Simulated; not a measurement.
A single-point calculation of a 2-atom cell of MgSe started from a crystallographic database with a plane-wave code, at the level PBE. The cell was relaxed with r2SCAN and then strained (epitaxial -5.75 % in the xy plane, free normal strain +3.79 %), with the atoms relaxed again with r2SCAN; k points keep the names of the unstrained zone.

```yaml
crystal:
  lattice:
    - [0.0, 2.5789397627, 2.8401093348]
    - [2.5789397627, 0.0, 2.8401093348]
    - [2.5789397627, 2.5789397627, 0.0]
  atoms:
    - { symbol: Mg, position: [0.0, 0.0, 0.0] }
    - { symbol: Se, position: [0.5, 0.5, 0.5] }
kpoints:
  mp_grid: { grid: [8, 8, 8] }
  band_path:
    path:
      - [0.0, 0.0, 0.0]
      - [0.5, 0.0, 0.5]
      - [0.625, 0.25, 0.625]
      - [0.375, 0.375, 0.75]
      - [0.5, 0.5, 0.5]
      - [0.5, 0.25, 0.75]
      - [0.0, 0.5, 0.5]
    npoints: 1
hamiltonian:
  xc: pbe
scf:
  occupations: { method: fermi_dirac, width: 0.02 }
  n_extra_bands: 4
output:
  forces: true
  stress: true
  eigenvalues: true
```

Some lines of the output have been replaced by numbered gaps.
```
scf.n_extra_bands = 4 over 13 filled bands (N_el = 26.0): the run solves 17 bands
Functional definition: PBE
Crystal: 2 atoms, lattice volume = 37.779 Å³
Basis set: ecut = 420 eV, 733 PW (Γ)
Symmetry: 16 space group operations
Space group: I4/mmm (ITA 139)
k-points: 59 of 512
NSCF: frozen V_eff on 7 k-points
SCF converged after 6 iterations
Free energy (F): -7395.185296 eV
[1]
--- Stress (GPa, compression-positive) ---
[2]
--- Band table (eV; the first three rows and the last of 59) ---
[3]
```

The rows of the band table are 0: (0, 0, 0) = Γ, 1: (0, 0, 1/8), 2: (0, 0, 1/4), 58: (-1/2, -1/2, 0).

**Question.** What stood in the gaps? They hold the stress, the Fermi energy and the band table.

**Answer.**
```
[1]
Fermi energy:    9.715034 eV
[2]
       12.914438       0.000000       0.000000
        0.000000      12.914438       0.000000
        0.000000       0.000000       1.108296
  P = ⅓ Tr σ = 8.9791 GPa (89.791 kbar)
[3]
  k-point 0: bands = […, -33.2779, -33.2779, -4.6860, 8.5460, 8.5460, 8.9132, 11.7851, 15.5000, 16.4693, 16.4693]
  k-point 1: bands = […, -33.2786, -33.2778, -4.5349, 7.3786, 8.4851, 8.6435, 12.7046, 15.7541, 15.9676, 16.7732]
  k-point 2: bands = […, -33.2802, -33.2775, -4.1261, 5.4618, 8.2512, 8.3528, 13.0120, 15.3002, 16.5248, 16.8558]
  k-point 58: bands = […, -33.2792, -33.2792, -3.2905, 3.9928, 7.0550, 7.0550, 11.0956, 12.6913, 20.4691, 21.6448]
```
The trailing digits, and the zero of the energies, depend on the potentials and thresholds.

The PBE gap is indirect, 1.62 eV (Γ to X), below the direct gap of 2.87 eV at Γ. Edges are sought over the mesh and the listed points. The mean pressure at these positions is +8.98 GPa, compression counted positive.

Run as `dft run input.yaml --threads 4 --pin off --max-ram 4608MiB --backend cpu --events-out ev --progress --plain --runs-dir out`. It took 0.77 s on 4 threads of Arm Neoverse V2, on a shared host, load about 0.7 per core; peak host memory 0.32 GiB.

The values are computed, spin-unpolarised, and not measurements.

The runs are scalar-relativistic, without spin-orbit coupling.
